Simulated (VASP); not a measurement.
# GaN (P1) in VASP: a series of runs, part 3 of 3

VASP 6.6.1. Earlier steps stand in the parts before.

### Step 5. Electric field gradients, LDA

Contents of INCAR:

```
  PREC = Accurate
  ENCUT = 520
  EDIFF = 1E-8
  ISMEAR = 0
  SIGMA = 0.02
  LREAL = False
  LASPH = True
  NELM = 80
  ALGO = Normal
  ISIF = 2
  LWAVE = False
  LCHARG = False
  GGA = CA
  LEFG = True
```

Contents of KPOINTS:

```
regular mesh
0
Gamma
  11 11 11
```

Contents of POSCAR:

```
GaN
1.0
    0.1762338800      2.1539029300      2.1171775100
    2.4553356000      0.1589258100      2.1344855800
    2.4741068700      2.1899822700      0.1401545300
Ga N
1 1
Direct
    0.9615268000      0.0024705200      0.0485925200
    0.7884732000      0.7475294800      0.7014074800
```

Potentials or basis: VASP PAW LDA potentials, release 64 (Ga_d, N).

The run is started by

```
cat potpaw_LDA.64/Ga_d/POTCAR potpaw_LDA.64/N/POTCAR > POTCAR
mpirun -np 1 vasp_std > vasp.out
```

OUTCAR:

```text
PREC = Accurate
   ENCUT = 520
   EDIFF = 1E-8
   ISMEAR = 0
   LREAL = False
   LASPH = True
   NELM = 80
   ISIF = 2
   GGA = CA

 ion  position               nearest neighbor table
   1  0.962  0.002  0.049-   2 1.62   2 1.81   2 2.02   2 2.14
   2  0.788  0.748  0.701-   1 1.62   1 1.81   1 2.02   1 2.14

  LATTYP: Found a triclinic cell.
 ALAT       =     2.8465591582
 B/A-ratio  =     1.8080536065
 C/A-ratio  =     1.9591539001
 COS(alpha) =     0.0043318562
 COS(beta)  =     0.5212124269
 COS(gamma) =     0.8184643956

  Lattice vectors:

 A1 = (  -0.0187712700,  -2.0310564600,   1.9943310500)
 A2 = (   2.4365643300,  -1.8721306500,   4.1288166300)
 A3 = (  -4.7719798600,  -2.2260616100,   1.8368684500)

Analysis of symmetry for initial positions (statically):
=====================================================================
 Subroutine PRICEL returns:
 Original cell was already a primitive cell.

 Routine SETGRP: Setting up the symmetry group for a
 triclinic supercell.

 Subroutine GETGRP returns: Found  1 space group operations
 (whereof  1 operations were pure point group operations)
 out of a pool of  2 trial point group operations.

The static configuration has the point symmetry C_1 .

Analysis of symmetry for dynamics (positions and initial velocities):
=====================================================================
 Subroutine PRICEL returns:
 Original cell was already a primitive cell.

 Routine SETGRP: Setting up the symmetry group for a
 triclinic supercell.

 Subroutine GETGRP returns: Found  1 space group operations
 (whereof  1 operations were pure point group operations)
 out of a pool of  2 trial point group operations.

The dynamic configuration has the point symmetry C_1 .

 Subroutine INISYM returns: Found  1 space group operations
 (whereof  1 operations are pure point group operations),
 and found     1 'primitive' translations

----------------------------------------------------------------------------------------

                                     Primitive cell

  volume of cell :      20.3654

  direct lattice vectors                    reciprocal lattice vectors
     0.176233880  2.153902930  2.117177510    -0.228436559  0.242411588  0.244725456
     2.455335600  0.158925810  2.134485580     0.212845959 -0.255993636  0.242716905
     2.474106870  2.189982270  0.140154530     0.209227017  0.236784094 -0.258307506

  length of vectors
     3.025358957  3.257293203  3.307093957     0.413324556  0.412004418  0.408124270

  position of ions in fractional coordinates (direct lattice)
     0.961526800  0.002470520  0.048592520
     0.788473200  0.747529480  0.701407480

  ion indices of the primitive-cell ions
   primitive index   ion index
                 1           1
                 2           2

----------------------------------------------------------------------------------------
[... 87 lines left out ...]
   IALGO  =     38    algorithm
   IMIX   =      4    mixing-type and parameters
     AMIX     =   0.40;   BMIX     =  1.00
     AMIX_MAG =   1.60;   BMIX_MAG =  1.00
  volume/ion in A,a.u.               =      10.18        68.72
  Fermi-wavevector in a.u.,A,eV,Ry     =   1.571090  2.968930 33.583583  2.468324
  Thomas-Fermi vector in A             =   2.672726
   LORBIT       =      0    0 simple, 1 ext, 2 COOP (PROOUT), +10 PAW based schemes
   GGA     = CA    functional components
   LHFCALC =     F    Hartree Fock is set to
   AEXX    =    0.0000 exact exchange contribution
   IVDW    =     0    specifies the selected vdW correction
   LEPSILON=     F    determine dielectric tensor
   LRPA    =     F    only Hartree local field effects (RPA)
 non-spin polarized calculation
 Gauss-broadening in eV      SIGMA  =   0.02
  energy-cutoff  :      520.00
  volume of cell :       20.37
 maximum number of plane-waves:       561
   NGX = 11   NGY = 13   NGZ = 13

 number of electron      18.0000001 magnetization

 Free energy of the ion-electron system (eV)
  ---------------------------------------------------
  ext. energy  EPLUGINS =         0.00000000
  ---------------------------------------------------
  free energy    TOTEN  =       -12.52386257 eV

  energy without entropy =      -12.52386257  energy(sigma->0) =      -12.52386257

 E-fermi :   6.8786     XC(G=0): -12.7423

 val. band max:        6.7173062702   @ k =   0.0000   0.0000   0.0000
 cond. band min:       8.4584365979   @ k =   0.0000   0.0000   0.0000
 fundamental gap:      1.7411303277
 Fermi energy:         6.8785561014

 k-point     1 :       0.0000    0.0000    0.0000
  band No.  band energies     occupation
      1     -10.8991      2.00000
      2      -7.6251      2.00000
      3      -7.5155      2.00000
      4      -7.3839      2.00000
      5      -7.1174      2.00000
      6      -7.0646      2.00000
      7       5.8304      2.00000
      8       6.4165      2.00000
      9       6.7173      2.00000
     10       8.4584      0.00000
     11      16.3020      0.00000
     12      18.1864      0.00000
     13      19.0823      0.00000
[... 354 lines left out ...]
  band No.  band energies     occupation
      1      -9.6267      2.00000
      2      -7.5026      2.00000
      3      -7.4153      2.00000
      4      -7.1491      2.00000
      5      -7.0291      2.00000
      6      -5.0481      2.00000
      7      -0.3075      2.00000
      8       3.7413      2.00000
      9       4.1552      2.00000
     10      10.4494      0.00000
     11      14.1746      0.00000
     12      17.6815      0.00000
     13      18.7283      0.00000

 [... further k-points ...]

------------------------ aborting loop because EDIFF is reached ----------------------------------------

  FORCE on cell =-STRESS in cart. coord.  units (eV):
  Direction    XX          YY          ZZ          XY          YZ          ZX
  --------------------------------------------------------------------------------------
  -------------------------------------------------------------------------------------
  Total        3.0996948      7.2068701      5.8635851      2.1411349     -6.3940076     -3.6913544
  in kB      243.8572612    566.9743944    461.2963144    168.4460276   -503.0253824   -290.4039340
  external PRESSURE =     424.0426567 kB  Pullay stress =       0.0000000 kB

 VOLUME and BASIS-vectors are now :
 -----------------------------------------------------------------------------
  energy-cutoff  :      520.00
  volume of cell :       20.37
      direct lattice vectors                 reciprocal lattice vectors
     0.176233880  2.153902930  2.117177510    -0.228436559  0.242411588  0.244725456
     2.455335600  0.158925810  2.134485580     0.212845959 -0.255993636  0.242716905
     2.474106870  2.189982270  0.140154530     0.209227017  0.236784094 -0.258307506

 POSITION                                       TOTAL-FORCE (eV/Angst)
 -----------------------------------------------------------------------------------
      0.29574      2.17784      2.04781        -6.052410     -3.902768      3.483352
      3.70975      3.35317      3.36323         6.052410      3.902768     -3.483352
 -----------------------------------------------------------------------------------
    total drift:                               -0.000216     -0.000008     -0.000190

  FREE ENERGIE OF THE ION-ELECTRON SYSTEM (eV)
  ---------------------------------------------------
  free  energy   TOTEN  =       -12.5238625727 eV

  energy  without entropy=      -12.5238625727  energy(sigma->0) =      -12.52386257

 Electric field gradients (V/A^2)
---------------------------------------------------------------------
 ion       V_xx      V_yy      V_zz      V_xy      V_xz      V_yz
---------------------------------------------------------------------
   1      -0.223   -11.022    11.245   -49.398    71.208   173.194
   2      18.068    -9.909    -8.159    10.734    10.135     8.304
---------------------------------------------------------------------

 Electric field gradients after diagonalization (V/A^2)
 (convention: |V_zz| > |V_xx| > |V_yy|)
----------------------------------------------------------------------
 ion       V_xx      V_yy      V_zz     asymmetry (V_yy - V_xx)/ V_zz
----------------------------------------------------------------------
   1     175.782    32.343  -208.125       0.689
   2     -17.447    -8.717    26.164       0.334
----------------------------------------------------------------------

           NMR quadrupolar parameters

 Cq : quadrupolar parameter    Cq=e*Q*V_zz/h
 eta: asymmetry parameters     (V_yy - V_xx)/ V_zz
 Q  : nuclear electric quadrupole moment in mb (millibarn)
----------------------------------------------------------------------
 ion       Cq(MHz)       eta       Q (mb)
----------------------------------------------------------------------
   1      -0.503       0.689       1.000
   2       0.063       0.334       1.000
----------------------------------------------------------------------
```

OSZICAR:

```text
N       E                     dE             d eps       ncg     rms          rms(c)
DAV:   1     0.887823165206E+02    0.88782E+02   -0.96939E+03 18626   0.263E+03
DAV:   2    -0.841400838076E+01   -0.97196E+02   -0.91203E+02 19220   0.369E+02
DAV:   3    -0.150847641442E+02   -0.66708E+01   -0.66332E+01 19701   0.878E+01
DAV:   4    -0.151757481159E+02   -0.90984E-01   -0.90927E-01 20330   0.106E+01
DAV:   5    -0.151770597310E+02   -0.13116E-02   -0.13116E-02 19903   0.120E+00    0.866E+00
DAV:   6    -0.125776233665E+02    0.25994E+01   -0.70809E+00 24618   0.626E+01    0.285E+00
DAV:   7    -0.125577887799E+02    0.19835E-01   -0.49748E-01 18111   0.812E+00    0.186E+00
DAV:   8    -0.125272934966E+02    0.30495E-01   -0.76668E-02 22240   0.477E+00    0.534E-01
DAV:   9    -0.125239490408E+02    0.33445E-02   -0.19528E-02 26055   0.377E+00    0.149E-01
DAV:  10    -0.125238692113E+02    0.79829E-04   -0.17525E-03 20416   0.669E-01    0.266E-02
DAV:  11    -0.125238623809E+02    0.68304E-05   -0.13257E-04 24003   0.178E-01    0.224E-02
DAV:  12    -0.125238627165E+02   -0.33559E-06   -0.66032E-06 20535   0.477E-02    0.572E-03
DAV:  13    -0.125238625770E+02    0.13951E-06   -0.44331E-07 20780   0.102E-02    0.725E-04
DAV:  14    -0.125238625727E+02    0.43001E-08   -0.20568E-08 14875   0.251E-03
   1 F= -.12523863E+02 E0= -.12523863E+02  d E =-.498309E-33
```

stdout:

```text
POSCAR found type information on POSCAR GaN
 POSCAR found :  2 types and       2 ions
 scaLAPACK will be used
 LDA part: xc-table for (Slater(with rela. corr.)+CA(PZ))
 , standard interpolation
 POSCAR, INCAR and KPOINTS ok, starting setup
 FFT: planning ... GRIDC
 FFT: planning ... GRID_SOFT
 FFT: planning ... GRID
 WAVECAR not read
 entering main loop
ion   1
     0.0000481    -0.2235624    -0.5823046     0.1279747    -0.3320750    -0.2258161
     0.0000628    -0.2235623    -0.5823046     0.1279747    -0.3320750    -0.2258161
     0.0000820    -0.2235623    -0.5823047     0.1279747    -0.3320750    -0.2258161
     0.0001070    -0.2235622    -0.5823049     0.1279747    -0.3320751    -0.2258162

     0.0000481    47.5722199  -163.3899751    -9.0468853   -67.6464426    -5.7030549
     0.0000628    47.5713194  -163.3873759    -9.0467468   -67.6453488    -5.7029309
     0.0000820    47.5699521  -163.3834418    -9.0465346   -67.6436940    -5.7027462
     0.0001070    47.5678872  -163.3775198    -9.0462117   -67.6412043    -5.7024724

ion   2
     0.0000281    -2.7994959    -6.4576137     2.4839236    -5.4150665    -5.5640906
     0.0000381    -2.7994959    -6.4576137     2.4839235    -5.4150665    -5.5640906
     0.0000517    -2.7994959    -6.4576136     2.4839235    -5.4150664    -5.5640905
     0.0000701    -2.7994958    -6.4576136     2.4839235    -5.4150663    -5.5640904

     0.0000281    -7.6595523   -12.5159475     6.2096458   -11.7545143   -13.3141425
     0.0000381    -7.6595515   -12.5159465     6.2096451   -11.7545132   -13.3141412
     0.0000517    -7.6595500   -12.5159448     6.2096440   -11.7545114   -13.3141389
     0.0000701    -7.6595477   -12.5159419     6.2096422   -11.7545084   -13.3141352
```

It took 2.3 min on 1 thread of Intel Xeon Platinum 8259CL at 2.50GHz (Skylake/Cascade Lake), shared host; peak memory 0.29 GiB.

What came out:

```yaml
Free_energy: -12.5239 eV
Pressure: 42.4 GPa
Largest_force: 8.000 eV/Å
Band_gap_on_the_k_mesh: 1.74 eV, direct
```

Forces in eV/Å, atoms in the order of the input:
```
Ga  -6.052 -3.903  3.483
N    6.052  3.903 -3.483
```

Stress tensor (GPa, compression positive):
```
 24.39  16.84 -29.04
 16.84  56.70 -50.30
-29.04 -50.30  46.13
```

Levels at points of the mesh, in eV from the valence-band top:
| k point | band 7 | band 8 | band 9 | band 10 | band 11 | band 12 |
| --- | --- | --- | --- | --- | --- | --- |
| (0.00, 0.00, 0.00) | -0.89 | -0.30 | 0.00 | 1.74 | 9.58 | 11.47 |

Electric field gradients, principal values (V/Å²):
```csv
atom,Vxx,Vyy,Vzz
1 Ga,32.343,175.782,-208.125
2 N,-8.717,-17.447,26.164
```

Caveat: so large a pressure means that the cell lies far from this level's equilibrium, or that cutoff or potentials fall short; an odd mesh through Γ misses points on the zone boundary, where band edges often lie; forces of over 1 eV/Å show positions far from the minimum, so gaps and moduli don't describe the material at rest.

### Step 6. Overview

```tsv
task	k mesh	k mesh for the DOS	occupations for the DOS	gap on the mesh (eV)	pressure (GPa)	largest force (eV/Å)
Born charges and dielectric tensor	8 × 8 × 8	-	-	1.74	-	-
optical spectrum	11 × 11 × 11	-	-	1.74	42.4	8.00
density of states	11 × 11 × 11	17 × 17 × 17	tetrahedron	-	-	-
electric field gradients	11 × 11 × 11	-	-	1.74	42.4	8.00
```

Alike in all rows: level LDA; potentials or basis VASP PAW LDA potentials, release 64 (Ga_d, N); no spin polarisation; cell all atoms moved at random, sigma 0.15 Å a component, cell strained at random, sigma 0.06; cutoff (eV) 520; smearing gaussian 0.02 eV.

Caveats: so large a pressure means that the cell lies far from this level's equilibrium, or that cutoff or potentials fall short (some runs); an odd mesh through Γ misses points on the zone boundary, where band edges often lie (some runs); forces of over 1 eV/Å show positions far from the minimum, so gaps and moduli don't describe the material at rest (some runs); some modes are imaginary (some runs); spectra need much finer meshes, so this one isn't converged (some runs); independent-particle spectra lack excitons (some runs).

Absolute energies hang on the potentials; compare differences alone.
